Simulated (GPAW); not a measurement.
# MgTe (P6_3mc) in GPAW: further runs

The runs below take MgTe through dielectric tensor, with PBE.

All numbers are computed with GPAW 26.7.0; they aren't measurements. Logs are shortened: lines on timing, memory, paths and dates and some standing lists are left out, and cuts for length are marked. The log counts tension as positive stress, the text compression.

**1. Starting point**

The structure is hexagonal, space group P6_3mc (No. 186). The conventional cell has a = 4.520 Å, b = 4.520 Å, c = 7.330 Å, α = 90.00°, β = 90.00°, γ = 120.00°. Te (site symmetry 3m) has 4 Mg at 2.74 to 2.82 Å as nearest neighbours. Mg (site symmetry 3m) is surrounded by 4 Te at 2.74 to 2.82 Å.

**2. Dielectric tensor, PBE**

Input file run.py:

```python
import numpy as np
from ase.dft.bandgap import bandgap
from ase.io import read, write
from gpaw import GPAW, PW
from gpaw.response.df import DielectricFunction

atoms = read('POSCAR')

calc = GPAW(mode=PW(550),
            xc='PBE',
            kpts={'size': (6, 6, 3), 'gamma': True},
            occupations={'name': 'fermi-dirac', 'width': 0.001},
            nbands=28,
            convergence={'density': 1e-06},
            maxiter=150,
            txt='gpaw.txt')
atoms.calc = calc
energy = atoms.get_potential_energy()
calc.write('gs.gpw')
write('result.traj', atoms)
print(f'Energy: {energy:.6f} eV')
print('Fermi level:', round(calc.get_fermi_level(), 4), 'eV')
print(f'Gap: {bandgap(calc)[0]:.4f} eV, direct: {bandgap(calc, direct=True)[0]:.4f} eV')

for size in [(7, 7, 4)]:
    name = 'x'.join(str(n) for n in size)
    dense = calc.fixed_density(kpts={'size': size, 'gamma': True},
                               nbands=62, convergence={'bands': 56, 'eigenstates': 1e-7},
                               update_fermi_level=True, txt=f'dense-{name}.txt')
    dense.write(f'{name}.gpw', mode='all')
    df = DielectricFunction(f'{name}.gpw', frequencies=np.array([0.0]), hilbert=False, eta=0.001,
                            ecut=80, nbands=56, intraband=False, txt=f'df-{name}.txt')
    for xc in ['Bootstrap']:
        for direction in ['x', 'y', 'z', [0, 1, 1], [1, 0, 1], [1, 1, 0]]:
            e0, e = df.get_macroscopic_dielectric_constant(xc=xc, direction=direction)
            print(f'{name} {xc} {direction}: {e0:.4f} without, {e:.4f} with local fields')
```

Input file POSCAR:

```
MgTe
1.0
    4.5200000000      0.0000000000      0.0000000000
   -2.2600000000      3.9144348251      0.0000000000
    0.0000000000      0.0000000000      7.3300000000
Te Mg
2 2
Direct
    0.6666666667      0.3333333333      0.8850000000
    0.3333333333      0.6666666667      0.3850000000
    0.6666666667      0.3333333333      0.5000000000
    0.3333333333      0.6666666667      0.0000000000
```

Potentials or basis: GPAW PAW data sets (gpaw-data 1.2.1), pw.

On the command line:

```
$ OMP_NUM_THREADS=1 python run.py
```

gpaw.txt:

```text
__  _  _
 | _ |_)|_||  |
 |__||  | ||/\| - 26.7.0

Input parameters:
  mode=PW(ecut=550.0),
  convergence={'density': 1e-06},
  kpts=MonkhorstPack(size=(6, 6, 3), gamma=True),
  maxiter=150,
  nbands=28,
  occupations=Occupations(name='fermi-dirac', width=0.001),
  xc=XC(name='PBE')

Diagonalizing LCAO Hamiltonian
Converting LCAO to pw mode

            Te

        Te  Mg

        Mg

Atoms  # Å, Bohr magnetons
|   | symbol |         x |        y |        z |    initial magnetic moments |
|---|--------|-----------|----------|----------|-----------------------------|
| 0 |     Te |  2.260000 | 1.304812 | 6.487050 | ( 0.0000,  0.0000,  0.0000) |
| 1 |     Te | -0.000000 | 2.609623 | 2.822050 | ( 0.0000,  0.0000,  0.0000) |
| 2 |     Mg |  2.260000 | 1.304812 | 3.665000 | ( 0.0000,  0.0000,  0.0000) |
| 3 |     Mg | -0.000000 | 2.609623 | 0.000000 | ( 0.0000,  0.0000,  0.0000) |

Unit cell  # Å
| periodic |         x |        y |        z |  lengths |     angles |
|----------|-----------|----------|----------|----------|------------|
|      yes |  4.520000 | 0.000000 | 0.000000 | 4.520000 |  90.000000 |
|      yes | -2.260000 | 3.914435 | 0.000000 | 4.520000 |  90.000000 |
|      yes |  0.000000 | 0.000000 | 7.330000 | 7.330000 | 120.000000 |

Number of symmetries: 6
Symmetry operations  # r_c * U_cc + t_c -> r_c
|   | kind |            matrix            |
|---|------|------------------------------|
| 0 |  σ   |  1, 1, 0,  0,-1, 0,  0, 0, 1 |
| 1 |  E   |  1, 0, 0,  0, 1, 0,  0, 0, 1 |
| 2 |  C3  |  0, 1, 0, -1,-1, 0,  0, 0, 1 |
| 3 |  σ   |  0,-1, 0, -1, 0, 0,  0, 0, 1 |
| 4 |  σ   | -1, 0, 0,  1, 1, 0,  0, 0, 1 |
| 5 |  C3  | -1,-1, 0,  1, 0, 0,  0, 0, 1 |

BZ-sampling:
  Number of BZ points: 108
  Number of IBZ points: 17

  Monkhorst-Pack size: [6, 6, 3]
  Monkhorst-Pack shift: [0.08333333333333333, 0.08333333333333333, 0.0]

K-points  # in reciprocal-cell coordinates
|     |                                coordinates |     weight |
|-----|--------------------------------------------|------------|
|   0 | (  0.00000000,   0.00000000,   0.00000000) | 0.00925926 |
|   1 | (  0.00000000,   0.00000000,   0.33333333) | 0.01851852 |
|   2 | (  0.16666667,   0.00000000,  -0.33333333) | 0.05555556 |
|   3 | (  0.16666667,   0.00000000,   0.00000000) | 0.05555556 |
|   4 | (  0.16666667,   0.00000000,   0.33333333) | 0.05555556 |
|   5 | (  0.33333333,  -0.16666667,   0.00000000) | 0.05555556 |
|   6 | (  0.33333333,  -0.16666667,   0.33333333) | 0.11111111 |
|   7 | (  0.33333333,   0.00000000,  -0.33333333) | 0.05555556 |
|   8 | (  0.33333333,   0.00000000,   0.00000000) | 0.05555556 |
|   9 | (  0.33333333,   0.00000000,   0.33333333) | 0.05555556 |
| ... |                                            |            |
|  16 | (  0.50000000,   0.50000000,   0.33333333) | 0.05555556 |

Plane wave coefficients: 3823
Cutoff: 550.0 eV

Spin-components: 1 (collinear spins)
Bands:           28
Projectors:      20
Spin-degeneracy: 2
Datatype:        complex128

Parallelization:
  kpt:    1
  domain: 1
  band:   1

Density:
  Valence electrons: 32.0
  Components: 1
  Grid points: [25 25 40]
  Charge: 0.0  # |e|

Potential:
  Grid points: [25 25 40]

species:
  Te:
    name:    Tellurium
    Z:       52.0
    valence: 6
    core:    46
    charge:  0.0  # [|e|]
    compensation charges:
      type: gauss
      rc: 0.36  # [Å]
      lmax: 2
    cutoffs:
      filter: 2.09  # [Å]
      core: 3.17  # [Å]
    projectors
    | kind |    occ | energy [eV] | rcut [Å] |
    |------|--------|-------------|----------|
    |   5s |  2.000 |     -15.089 |    1.180 |
    |   5p |  4.000 |      -5.955 |    1.196 |
    |    s |        |      12.123 |    1.180 |
    |    p |        |      21.256 |    1.196 |
    |    d |        |       0.000 |    1.238 |

    Using partial waves for Te as LCAO basis

  Mg:
    name:    Magnesium
    Z:       12.0
    valence: 10
    core:    2
    charge:  0.0  # [|e|]
    compensation charges:
      type: gauss
      rc: 0.33  # [Å]
      lmax: 2
    cutoffs:
      filter: 1.86  # [Å]
      core: 0.54  # [Å]
    projectors
    | kind |    occ | energy [eV] | rcut [Å] |
    |------|--------|-------------|----------|
    |   2s |  2.000 |     -79.840 |    1.090 |
    |   3s |  2.000 |      -4.705 |    1.090 |
    |   2p |  6.000 |     -46.613 |    1.085 |
    |   3p |  0.000 |      -1.330 |    1.085 |
    |    d |        |       0.000 |    1.037 |

    Using partial waves for Mg as LCAO basis

Reference energy: -380480.656645  # eV

eigensolver:
  PPCG
  Converge bands: occupied
  niter=2

density mixing:
  MSR1-Mixer
  Pratt-step length: 0.05
  Maximum mixing coefficient: 0.75
  Old densities: 10
  SVD Regularization: 0.005
  Good broyden scale: 1.0
  Trust region scale: 1.0
  Backstep threshold: 4.0
  History deletion threshold: 6.0
  Fourier metric: weight=20.0, sigma=0.015

occupation numbers:
  Fermi-Dirac:
    width: 0.0010  # eV

poisson solver:
  ecut: 4400.0  # eV

xc functional:
  name: PBE with 2 nearest neighbor stencil

convergence criteria:
- Maximum integral of absolute [dens]ity change: 1e-06 electrons / valence electron
- Maximum [total energy] change in last 3 cyles: 0.0005 eV / valence electron
- Maximum integral of absolute [eigenst]ate change: 4e-08 eV^2 / valence electron
maximum number of iterations: 150

SCF iterations
|iter     | |      energy | eigst |  dens |
|---------|-|-------------|-------|-------|
|iter:   1| |  -13.329026 | +0.12 |       |
|iter:   2| |  -13.284936 | -1.77 | -1.18 |
|iter:   3| |  -13.085497 | -1.62 | -1.22 |
|iter:   4| |  -13.097930 | -2.84 | -1.80 |
|iter:   5| |  -13.100237c| -3.53 | -2.29 |
|iter:   6| |  -13.100303c| -5.01 | -3.16 |
|iter:   7| |  -13.100308c| -6.00 | -3.73 |
|iter:   8| |  -13.100307c| -6.92 | -4.16 |
|iter:   9| |  -13.100307c| -7.46c| -4.73 |
|iter:  10| |  -13.100307c| -8.24c| -5.26 |
|iter:  11| |  -13.100307c| -8.57c| -6.17c|

Converged in 11 steps
Energy contributions relative to reference atoms: (reference = -380480.656645)

Energy contributions:
  Kinetic:          27.698036
  Coulomb:         -25.149426
  Zero:              0.361449
  External:          0.000000
  Xc:              -16.010367
  Entropy:          -0.000000
  Spinorbit:         0.000000
  ----------------------------
  Free energy:     -13.100307
  Extrapolated:    -13.100307

dipole moment: (-0.000064, -0.000111, -4.150235)  # |e|*Ang

Fermi level: 3.485
Eigenvalues  # (at kpt = [0.000, 0.000, 0.000])
| band index |      eig [eV] | occ [0-2] |
|------------|---------------|-----------|
|          0 |       -72.764 |     2.000 |
|        ... |               |           |
|          8 |        -7.937 |     2.000 |
|          9 |        -7.279 |     2.000 |
|         10 |        -0.913 |     2.000 |
|         11 |         1.839 |     2.000 |
|         12 |         1.839 |     2.000 |
|         13 |         2.342 |     2.000 |
[... 8 lines left out ...]
|         22 |         8.683 |     0.000 |
|         23 |         9.732 |     0.000 |
|        ... |               |           |
|         27 |        11.621 |     0.000 |

Gap: 2.573 eV
Transition (v -> c):
  (s=0, k=0, n=15, [0.00, 0.00, 0.00]) -> (s=0, k=0, n=16, [0.00, 0.00, 0.00])
No difference between direct/indirect transitions
# Writing to gs.gpw (mode='')
```

Run time: 1.8 min. Hardware: 1 thread of AMD EPYC 7B13 (Zen 3), shared host; peak memory 0.5 GiB.

What came out:

```yaml
Free_energy: -13.1003 eV
Band_gap_on_the_k_mesh: 2.57 eV, direct
Electronic_dielectric_tensor_diagonal: 5.60, 5.60, 5.74
```

Electronic dielectric tensor:
```
5.60 0.00 0.00
0.00 5.60 0.00
0.00 0.00 5.74
```

Caveat: the long-wavelength limit can be off by a per cent or two; spin-orbit coupling is left out, which moves the levels of the heavy elements; an odd mesh through Γ misses points on the zone boundary, where band edges often lie.

**3. Dielectric tensor, PBE**

Edit run.py of step 2 so:

```diff
@@ -32,3 +32,3 @@
                             ecut=80, nbands=56, intraband=False, txt=f'df-{name}.txt')
-    for xc in ['Bootstrap']:
+    for xc in ['LR0.1']:
         for direction in ['x', 'y', 'z', [0, 1, 1], [1, 0, 1], [1, 1, 0]]:
```

POSCAR is that of step 2.

Potentials or basis: GPAW PAW data sets (gpaw-data 1.2.1), pw.

On the command line:

```
$ OMP_NUM_THREADS=1 python run.py
```

gpaw.txt:

```text
__  _  _
 | _ |_)|_||  |
 |__||  | ||/\| - 26.7.0

Input parameters:
  mode=PW(ecut=550.0),
  convergence={'density': 1e-06},
  kpts=MonkhorstPack(size=(6, 6, 3), gamma=True),
  maxiter=150,
  nbands=28,
  occupations=Occupations(name='fermi-dirac', width=0.001),
  xc=XC(name='PBE')

Diagonalizing LCAO Hamiltonian
Converting LCAO to pw mode

            Te

        Te  Mg

        Mg

Atoms  # Å, Bohr magnetons
|   | symbol |         x |        y |        z |    initial magnetic moments |
|---|--------|-----------|----------|----------|-----------------------------|
| 0 |     Te |  2.260000 | 1.304812 | 6.487050 | ( 0.0000,  0.0000,  0.0000) |
| 1 |     Te | -0.000000 | 2.609623 | 2.822050 | ( 0.0000,  0.0000,  0.0000) |
| 2 |     Mg |  2.260000 | 1.304812 | 3.665000 | ( 0.0000,  0.0000,  0.0000) |
| 3 |     Mg | -0.000000 | 2.609623 | 0.000000 | ( 0.0000,  0.0000,  0.0000) |

Unit cell  # Å
| periodic |         x |        y |        z |  lengths |     angles |
|----------|-----------|----------|----------|----------|------------|
|      yes |  4.520000 | 0.000000 | 0.000000 | 4.520000 |  90.000000 |
|      yes | -2.260000 | 3.914435 | 0.000000 | 4.520000 |  90.000000 |
|      yes |  0.000000 | 0.000000 | 7.330000 | 7.330000 | 120.000000 |

Number of symmetries: 6
Symmetry operations  # r_c * U_cc + t_c -> r_c
|   | kind |            matrix            |
|---|------|------------------------------|
| 0 |  σ   |  1, 1, 0,  0,-1, 0,  0, 0, 1 |
| 1 |  E   |  1, 0, 0,  0, 1, 0,  0, 0, 1 |
| 2 |  C3  |  0, 1, 0, -1,-1, 0,  0, 0, 1 |
| 3 |  σ   |  0,-1, 0, -1, 0, 0,  0, 0, 1 |
| 4 |  σ   | -1, 0, 0,  1, 1, 0,  0, 0, 1 |
| 5 |  C3  | -1,-1, 0,  1, 0, 0,  0, 0, 1 |

BZ-sampling:
  Number of BZ points: 108
  Number of IBZ points: 17

  Monkhorst-Pack size: [6, 6, 3]
  Monkhorst-Pack shift: [0.08333333333333333, 0.08333333333333333, 0.0]

K-points  # in reciprocal-cell coordinates
|     |                                coordinates |     weight |
|-----|--------------------------------------------|------------|
|   0 | (  0.00000000,   0.00000000,   0.00000000) | 0.00925926 |
|   1 | (  0.00000000,   0.00000000,   0.33333333) | 0.01851852 |
|   2 | (  0.16666667,   0.00000000,  -0.33333333) | 0.05555556 |
|   3 | (  0.16666667,   0.00000000,   0.00000000) | 0.05555556 |
|   4 | (  0.16666667,   0.00000000,   0.33333333) | 0.05555556 |
|   5 | (  0.33333333,  -0.16666667,   0.00000000) | 0.05555556 |
|   6 | (  0.33333333,  -0.16666667,   0.33333333) | 0.11111111 |
|   7 | (  0.33333333,   0.00000000,  -0.33333333) | 0.05555556 |
|   8 | (  0.33333333,   0.00000000,   0.00000000) | 0.05555556 |
|   9 | (  0.33333333,   0.00000000,   0.33333333) | 0.05555556 |
| ... |                                            |            |
|  16 | (  0.50000000,   0.50000000,   0.33333333) | 0.05555556 |

Plane wave coefficients: 3823
Cutoff: 550.0 eV

Spin-components: 1 (collinear spins)
Bands:           28
Projectors:      20
Spin-degeneracy: 2
Datatype:        complex128

Parallelization:
  kpt:    1
  domain: 1
  band:   1

Density:
  Valence electrons: 32.0
  Components: 1
  Grid points: [25 25 40]
  Charge: 0.0  # |e|

Potential:
  Grid points: [25 25 40]

species:
  Te:
    name:    Tellurium
    Z:       52.0
    valence: 6
    core:    46
    charge:  0.0  # [|e|]
    compensation charges:
      type: gauss
      rc: 0.36  # [Å]
      lmax: 2
    cutoffs:
      filter: 2.09  # [Å]
      core: 3.17  # [Å]
    projectors
    | kind |    occ | energy [eV] | rcut [Å] |
    |------|--------|-------------|----------|
    |   5s |  2.000 |     -15.089 |    1.180 |
    |   5p |  4.000 |      -5.955 |    1.196 |
    |    s |        |      12.123 |    1.180 |
    |    p |        |      21.256 |    1.196 |
    |    d |        |       0.000 |    1.238 |

    Using partial waves for Te as LCAO basis

  Mg:
    name:    Magnesium
    Z:       12.0
    valence: 10
    core:    2
    charge:  0.0  # [|e|]
    compensation charges:
      type: gauss
      rc: 0.33  # [Å]
      lmax: 2
    cutoffs:
      filter: 1.86  # [Å]
      core: 0.54  # [Å]
    projectors
    | kind |    occ | energy [eV] | rcut [Å] |
    |------|--------|-------------|----------|
    |   2s |  2.000 |     -79.840 |    1.090 |
    |   3s |  2.000 |      -4.705 |    1.090 |
    |   2p |  6.000 |     -46.613 |    1.085 |
    |   3p |  0.000 |      -1.330 |    1.085 |
    |    d |        |       0.000 |    1.037 |

    Using partial waves for Mg as LCAO basis

Reference energy: -380480.656645  # eV

eigensolver:
  PPCG
  Converge bands: occupied
  niter=2

density mixing:
  MSR1-Mixer
  Pratt-step length: 0.05
  Maximum mixing coefficient: 0.75
  Old densities: 10
  SVD Regularization: 0.005
  Good broyden scale: 1.0
  Trust region scale: 1.0
  Backstep threshold: 4.0
  History deletion threshold: 6.0
  Fourier metric: weight=20.0, sigma=0.015

occupation numbers:
  Fermi-Dirac:
    width: 0.0010  # eV

poisson solver:
  ecut: 4400.0  # eV

xc functional:
  name: PBE with 2 nearest neighbor stencil

convergence criteria:
- Maximum integral of absolute [dens]ity change: 1e-06 electrons / valence electron
- Maximum [total energy] change in last 3 cyles: 0.0005 eV / valence electron
- Maximum integral of absolute [eigenst]ate change: 4e-08 eV^2 / valence electron
maximum number of iterations: 150

SCF iterations
|iter     | |      energy | eigst |  dens |
|---------|-|-------------|-------|-------|
|iter:   1| |  -13.329026 | +0.12 |       |
|iter:   2| |  -13.284936 | -1.77 | -1.18 |
|iter:   3| |  -13.085497 | -1.62 | -1.22 |
|iter:   4| |  -13.097930 | -2.84 | -1.80 |
|iter:   5| |  -13.100237c| -3.53 | -2.29 |
|iter:   6| |  -13.100303c| -5.01 | -3.16 |
|iter:   7| |  -13.100308c| -6.00 | -3.73 |
|iter:   8| |  -13.100307c| -6.92 | -4.16 |
|iter:   9| |  -13.100307c| -7.46c| -4.73 |
|iter:  10| |  -13.100307c| -8.24c| -5.26 |
|iter:  11| |  -13.100307c| -8.57c| -6.17c|

Converged in 11 steps
Energy contributions relative to reference atoms: (reference = -380480.656645)

Energy contributions:
  Kinetic:          27.698036
  Coulomb:         -25.149426
  Zero:              0.361449
  External:          0.000000
  Xc:              -16.010367
  Entropy:          -0.000000
  Spinorbit:         0.000000
  ----------------------------
  Free energy:     -13.100307
  Extrapolated:    -13.100307

dipole moment: (-0.000064, -0.000111, -4.150235)  # |e|*Ang

Fermi level: 3.485
Eigenvalues  # (at kpt = [0.000, 0.000, 0.000])
| band index |      eig [eV] | occ [0-2] |
|------------|---------------|-----------|
|          0 |       -72.764 |     2.000 |
|        ... |               |           |
|          8 |        -7.937 |     2.000 |
|          9 |        -7.279 |     2.000 |
|         10 |        -0.913 |     2.000 |
|         11 |         1.839 |     2.000 |
|         12 |         1.839 |     2.000 |
|         13 |         2.342 |     2.000 |
[... 8 lines left out ...]
|         22 |         8.683 |     0.000 |
|         23 |         9.732 |     0.000 |
|        ... |               |           |
|         27 |        11.621 |     0.000 |

Gap: 2.573 eV
Transition (v -> c):
  (s=0, k=0, n=15, [0.00, 0.00, 0.00]) -> (s=0, k=0, n=16, [0.00, 0.00, 0.00])
No difference between direct/indirect transitions
# Writing to gs.gpw (mode='')
```

Run time: 1.8 min. Hardware: 1 thread of AMD EPYC 7B13 (Zen 3), shared host; peak memory 0.5 GiB.

Results:

```
Free energy                             : -13.1003 eV
Band gap on the k mesh                  : 2.57 eV, direct
Electronic dielectric tensor (diagonal) : 5.06, 5.06, 5.19
```

Electronic dielectric tensor:
```
5.06 0.00 0.00
0.00 5.06 0.00
0.00 0.00 5.19
```

Caveat: the long-wavelength limit can be off by a per cent or two; spin-orbit coupling is left out, which moves the levels of the heavy elements; an odd mesh through Γ misses points on the zone boundary, where band edges often lie. A hybrid or GW would open this gap; PBE tends to underestimate it.

(Part 1 of 2 ends here.)
